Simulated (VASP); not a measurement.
# BaO (P6_3/mmc) in VASP: settings compared

The runs below take BaO through relaxation of cell and atoms, with PBEsol, LDA.

All numbers are computed with VASP 6.6.1; they aren't measurements. Logs are shortened: lines on timing, memory, paths and dates and some standing lists are left out, and cuts for length are marked.

### 1 Starting point

It takes space group P6_3/mmc (No. 194, hexagonal). The conventional cell has a = 3.819 Å, b = 3.819 Å, c = 6.654 Å, α = 90.00°, β = 90.00°, γ = 120.00°. Around Ba (site symmetry -6m2) lie 6 O at 2.76 Å. O (site symmetry -3m) has 6 Ba at 2.76 Å as nearest neighbours.

The cell comes from a database or a generator and needn't be the stable form of this composition.

### 2 Relaxation of cell and atoms, PBEsol

The input, INCAR:

```
SYSTEM = BaO
PREC = Accurate
ENCUT = 600
EDIFF = 1E-7
ISMEAR = 0
SIGMA = 0.02
LREAL = .False.
LASPH = .True.
NELM = 80
ALGO = Fast
ISIF = 3
LWAVE = .False.
LCHARG = .False.
GGA = PS
IBRION = 2
NSW = 90
EDIFFG = -0.005
```

The input, KPOINTS:

```
Automatic mesh
0
Gamma
  9 9 4
  0 0 0
```

The input, POSCAR:

```
BaO
1.0
    3.8186334600      0.0000000000      0.0000000000
   -1.9093167300      3.3070335900      0.0000000000
    0.0000000000      0.0000000000      6.6541991900
Ba O
2 2
Direct
    0.3333333300      0.6666666700      0.2500000000
    0.6666666700      0.3333333300      0.7500000000
    0.0000000000      0.0000000000      0.5000000000
    0.0000000000      0.0000000000      0.0000000000
```

Potentials or basis: VASP PAW PBE potentials, release 64 (Ba_sv, O).

On the command line:

```bash
cat potpaw_PBE.64/Ba_sv/POTCAR potpaw_PBE.64/O/POTCAR > POTCAR
mpirun -np 1 vasp_std > vasp.out
```

OUTCAR:

```text
SYSTEM = BaO
   PREC = Accurate
   ENCUT = 600
   EDIFF = 1E-7
   ISMEAR = 0
   LREAL = .False.
   LASPH = .True.
   NELM = 80
   ISIF = 3
   GGA = PS
   IBRION = 2
   NSW = 90
   EDIFFG = -0.005

 ion  position               nearest neighbor table
   1  0.333  0.667  0.250-   3 2.76   4 2.76   3 2.76   4 2.76   3 2.76   4 2.76   2 3.99   2 3.99
                             2 3.99   2 3.99   2 3.99   2 3.99
   2  0.667  0.333  0.750-   3 2.76   4 2.76   3 2.76   4 2.76   3 2.76   4 2.76   1 3.99   1 3.99
                             1 3.99   1 3.99   1 3.99   1 3.99
   3  0.000  0.000  0.500-   1 2.76   2 2.76   2 2.76   1 2.76   2 2.76   1 2.76
   4  0.000  0.000  0.000-   1 2.76   2 2.76   2 2.76   1 2.76   2 2.76   1 2.76

  LATTYP: Found a hexagonal cell.
 ALAT       =     3.8186334600
 C/A-ratio  =     1.7425603320

  Lattice vectors:

 A1 = (   3.8186334600,   0.0000000000,   0.0000000000)
 A2 = (  -1.9093167300,   3.3070335900,   0.0000000000)
 A3 = (   0.0000000000,   0.0000000000,   6.6541991900)

Analysis of symmetry for initial positions (statically):
=====================================================================
 Subroutine PRICEL returns:
 Original cell was already a primitive cell.

 Routine SETGRP: Setting up the symmetry group for a
 hexagonal supercell.

 Subroutine GETGRP returns: Found 24 space group operations
 (whereof 12 operations were pure point group operations)
 out of a pool of 24 trial point group operations.

The static configuration has the point symmetry D_3d.
 The point group associated with its full space group is D_6h.

Analysis of symmetry for dynamics (positions and initial velocities):
=====================================================================
 Subroutine PRICEL returns:
 Original cell was already a primitive cell.

 Routine SETGRP: Setting up the symmetry group for a
 hexagonal supercell.

 Subroutine GETGRP returns: Found 24 space group operations
 (whereof 12 operations were pure point group operations)
 out of a pool of 24 trial point group operations.

The dynamic configuration has the point symmetry D_3d.
 The point group associated with its full space group is D_6h.

 Subroutine INISYM returns: Found 24 space group operations
 (whereof 12 operations are pure point group operations),
 and found     1 'primitive' translations

----------------------------------------------------------------------------------------

                                     Primitive cell

  volume of cell :      84.0316

  direct lattice vectors                    reciprocal lattice vectors
     3.818633460  0.000000000  0.000000000     0.261873786  0.151192900  0.000000000
    -1.909316730  3.307033590  0.000000000     0.000000000  0.302385801  0.000000000
     0.000000000  0.000000000  6.654199190     0.000000000  0.000000000  0.150281044

  length of vectors
     3.818633460  3.818633465  6.654199190     0.302385801  0.302385801  0.150281044

  position of ions in fractional coordinates (direct lattice)
     0.333333330  0.666666670  0.250000000
     0.666666670  0.333333330  0.750000000
     0.000000000  0.000000000  0.500000000
     0.000000000  0.000000000  0.000000000

  ion indices of the primitive-cell ions
   primitive index   ion index
                 1           1
                 2           2
                 3           3
                 4           4

----------------------------------------------------------------------------------------

 KPOINTS: Automatic mesh

Automatic generation of k-mesh.
 Grid dimensions read from file:
 generate k-points for:    9    9    4

 Generating k-lattice:

  Cartesian coordinates                     Fractional coordinates (reciprocal lattice)
     0.029097087  0.016799211  0.000000000     0.111111111 -0.000000000  0.000000000
     0.000000000  0.033598422  0.000000000     0.000000000  0.111111111  0.000000000
     0.000000000  0.000000000  0.037570261     0.000000000  0.000000000  0.250000000

  Length of vectors
     0.033598422  0.033598422  0.037570261

  Shift w.r.t. Gamma in fractional coordinates (k-lattice)
     0.000000000  0.000000000  0.000000000

 Subroutine IBZKPT returns following result:
 ===========================================

 Found     36 irreducible k-points:

 Following reciprocal coordinates:
            Coordinates               Weight
  0.000000  0.000000  0.000000      1.000000
  0.111111 -0.000000  0.000000      6.000000
  0.222222 -0.000000  0.000000      6.000000
  0.333333 -0.000000  0.000000      6.000000
  0.444444 -0.000000  0.000000      6.000000
  0.111111  0.111111  0.000000      6.000000
[... 16 lines left out ...]
  0.333333  0.222222  0.250000     24.000000
  0.333333  0.333333  0.250000      4.000000
 [... further k-points ...]
   k-points           NKPTS =     36   k-points in BZ     NKDIM =     36   number of bands    NBANDS=     20
   number of dos      NEDOS =    301   number of ions     NIONS =      4
   total plane-waves  NPLWV =  55296
   dimension x,y,z NGX =    32 NGY =   32 NGZ =   54
   dimension x,y,z NGXF=    64 NGYF=   64 NGZF=  108
   ions per type =               2   2
   NGX,Y,Z   is equivalent  to a cutoff of  13.93, 13.93, 13.49 a.u.
   NGXF,Y,Z  is equivalent  to a cutoff of  27.86, 27.86, 26.98 a.u.
 SYSTEM =  BaO
   PREC   = accura    normal or accurate (medium, high low for compatibility)
   ISTART =      0    job   : 0-new  1-cont  2-samecut
   ICHARG =      2    charge: 1-file 2-atom 10-const
   ISPIN  =      1    spin polarized calculation?
   LNONCOLLINEAR =      F non collinear calculations
   LSORBIT =      F    spin-orbit coupling
   LASPH  =      T    aspherical Exc in radial PAW
   ENCUT  =  600.0 eV  44.10 Ry    6.64 a.u.   7.63  7.63 13.29*2*pi/ulx,y,z
   NELM   =     80;   NELMIN=  2; NELMDL= -5     # of ELM steps
   EDIFF  = 0.1E-06   stopping-criterion for ELM
   LREAL  =      F    real-space projection
   EDIFFG = -.5E-02   stopping-criterion for IOM
   NSW    =     90    number of steps for IOM
   IBRION =      2    ionic relax: 0-MD 1-quasi-New 2-CG
   NFREE  =      1    steps in history (QN), initial steepest desc. (CG)
   ISIF   =      3    stress and relaxation
   ISYM   =      2    0-nonsym 1-usesym 2-fastsym
   POTIM  = 0.5000    time-step for ionic-motion
   TEBEG  =    0.0;   TEEND  =   0.0 temperature during run
   PSTRESS=    0.0 pullay stress
   NELECT =      32.0000    total number of electrons
   NUPDOWN=      -1.0000    fix difference up-down
   EMIN   =  10.00;   EMAX   =-10.00  energy-range for DOS
   EFERMI =   0.00;   METHOD = LEGACY
   ISMEAR =     0;   SIGMA  =   0.02  broadening in eV -4-tet -1-fermi 0-gaus
   EFERMI_NEDOS =   21; number of points for ismear=-14 and -15
   IALGO  =     68    algorithm
   IMIX   =      4    mixing-type and parameters
     AMIX     =   0.40;   BMIX     =  1.00
     AMIX_MAG =   1.60;   BMIX_MAG =  1.00
  volume/ion in A,a.u.               =      21.01       141.77
  Fermi-wavevector in a.u.,A,eV,Ry     =   1.186617  2.242382 19.157830  1.408061
  Thomas-Fermi vector in A             =   2.322786
   LORBIT       =      0    0 simple, 1 ext, 2 COOP (PROOUT), +10 PAW based schemes
   GGA     = PS    functional components
   LHFCALC =     F    Hartree Fock is set to
   AEXX    =    0.0000 exact exchange contribution
   IVDW    =     0    specifies the selected vdW correction
   LEPSILON=     F    determine dielectric tensor
   LRPA    =     F    only Hartree local field effects (RPA)
 conjugate gradient relaxation of ions
 non-spin polarized calculation
 RMM-DIIS sequential band-by-band and
 Gauss-broadening in eV      SIGMA  =   0.02
  energy-cutoff  :      600.00
  volume of cell :       84.03
 maximum number of plane-waves:      2834
 NGX is ok and might be reduce to    32
   NGX = 15   NGY = 15   NGZ = 27

--------------------------------------- Ionic step        1  -------------------------------------------

 number of electron      31.9999998 magnetization

 Free energy of the ion-electron system (eV)
  ---------------------------------------------------
  ext. energy  EPLUGINS =         0.00000000
  ---------------------------------------------------
  free energy    TOTEN  =       -24.75344287 eV

  energy without entropy =      -24.75344287  energy(sigma->0) =      -24.75344287

 E-fermi :   1.9617     XC(G=0):  -9.9119

 val. band max:        1.8587082589   @ k =   0.0000   0.0000   0.0000
 cond. band min:       4.1956992628   @ k =   0.4444  -0.0000   0.0000
 fundamental gap:      2.3369910039
 Fermi energy:         1.9617292450

 k-point     1 :       0.0000    0.0000    0.0000
  band No.  band energies     occupation
      1     -24.1201      2.00000
      2     -23.8983      2.00000
      3     -13.9081      2.00000
      4     -13.1649      2.00000
      5      -8.6383      2.00000
      6      -8.6197      2.00000
[... 12 lines left out ...]
     19       5.8972      0.00000
     20       6.9392      0.00000
[... 665 lines left out ...]
 POSITION                                       TOTAL-FORCE (eV/Angst)
 -----------------------------------------------------------------------------------
     -0.00000      2.18373      1.64471         0.000000     -0.000000      0.000000
      1.89116      1.09186      4.93413        -0.000000      0.000000     -0.000000
      3.78233      0.00000      3.28942         0.000000      0.000000      0.000000
      0.00000      0.00000      0.00000         0.000000     -0.000000      0.000000
 -----------------------------------------------------------------------------------
    total drift:                               -0.000010      0.000006      0.000000

  FREE ENERGIE OF THE ION-ELECTRON SYSTEM (eV)
  ---------------------------------------------------
  free  energy   TOTEN  =       -24.7702530428 eV

  energy  without entropy=      -24.7702530428  energy(sigma->0) =      -24.77025304

--------------------------------------- Ionic step        5  -------------------------------------------

 number of electron      32.0000001 magnetization

 Free energy of the ion-electron system (eV)
  ---------------------------------------------------
  ext. energy  EPLUGINS =         0.00000000
  ---------------------------------------------------
  free energy    TOTEN  =       -24.77027057 eV

  energy without entropy =      -24.77027057  energy(sigma->0) =      -24.77027057

 E-fermi :   2.1775     XC(G=0): -10.0531

 val. band max:        2.0101061887   @ k =   0.0000   0.0000   0.0000
 cond. band min:       4.3505101345   @ k =   0.4444  -0.0000   0.0000
 fundamental gap:      2.3404039458
 Fermi energy:         2.1775080091

 k-point     1 :       0.0000    0.0000    0.0000
  band No.  band energies     occupation
      1     -23.9219      2.00000
      2     -23.6675      2.00000
      3     -13.8742      2.00000
      4     -13.0512      2.00000
      5      -8.3844      2.00000
      6      -8.3557      2.00000
[... 12 lines left out ...]
     19       6.0745      0.00000
     20       7.1504      0.00000
[... 551 lines left out ...]
 POSITION                                       TOTAL-FORCE (eV/Angst)
 -----------------------------------------------------------------------------------
     -0.00000      2.18386      1.64576         0.000000     -0.000000      0.000000
      1.89128      1.09193      4.93729        -0.000000      0.000000     -0.000000
     -0.00000     -0.00000      3.29153         0.000000      0.000000      0.000000
      0.00000      0.00000      0.00000         0.000000      0.000000      0.000000
 -----------------------------------------------------------------------------------
    total drift:                               -0.000010      0.000006      0.000000

  FREE ENERGIE OF THE ION-ELECTRON SYSTEM (eV)
  ---------------------------------------------------
  free  energy   TOTEN  =       -24.7702705681 eV

  energy  without entropy=      -24.7702705681  energy(sigma->0) =      -24.77027057

 reached required accuracy - stopping structural energy minimisation
```

It took 4.5 min on 1 thread of Intel Xeon Platinum 8259CL at 2.50GHz (Skylake/Cascade Lake), shared host; peak memory 0.27 GiB.

What came out:

```yaml
Free_energy: -24.7703 eV
Relaxed_volume: 20.39 Å³/atom
Relaxed_cell: a = 3.783 Å, b = 3.783 Å, c = 6.583 Å, α = 90.00°, β = 90.00°, γ = 120.00°
Space_group_after_relaxing_to_0.05_Å: P6_3/mmc (No. 194)
Energy_gained_by_relaxing: 4.2 meV/atom
Ionic_steps: 5
Pressure_after_relaxing: 0.0 GPa
Band_gap_on_the_k_mesh: 2.34 eV, indirect (least direct gap 2.40 eV)
```

Step by step:
```tsv
step	energy change (eV)	largest force (eV/Å)	pressure (GPa)	volume (Å³)
1	0.0000	0.0000	-2.10	84.03
2	-0.0147	0.0000	0.79	80.72
3	-0.0168	0.0000	-0.01	81.56
4	-0.0168	0.0000	0.04	81.51
5	-0.0168	0.0000	-0.02	81.57
```

Final structure:
```yaml
crystal:
  lattice:
    - [3.78256, 0.00000, 0.00000]
    - [-1.89128, 3.27579, 0.00000]
    - [0.00000, 0.00000, 6.58306]
  atoms:
    - { symbol: Ba, position: [0.33333, 0.66667, 0.25000] }
    - { symbol: Ba, position: [0.66667, 0.33333, 0.75000] }
    - { symbol: O, position: [0.00000, 0.00000, 0.50000] }
    - { symbol: O, position: [0.00000, 0.00000, 0.00000] }
```

Caveat: the PAW data sets were made with another functional, which shifts forces and pressure a little; spin-orbit coupling is left out, which moves the levels of the heavy elements; an odd mesh through Γ misses points on the zone boundary, where band edges often lie.

(Part 1 of 2 ends here.)
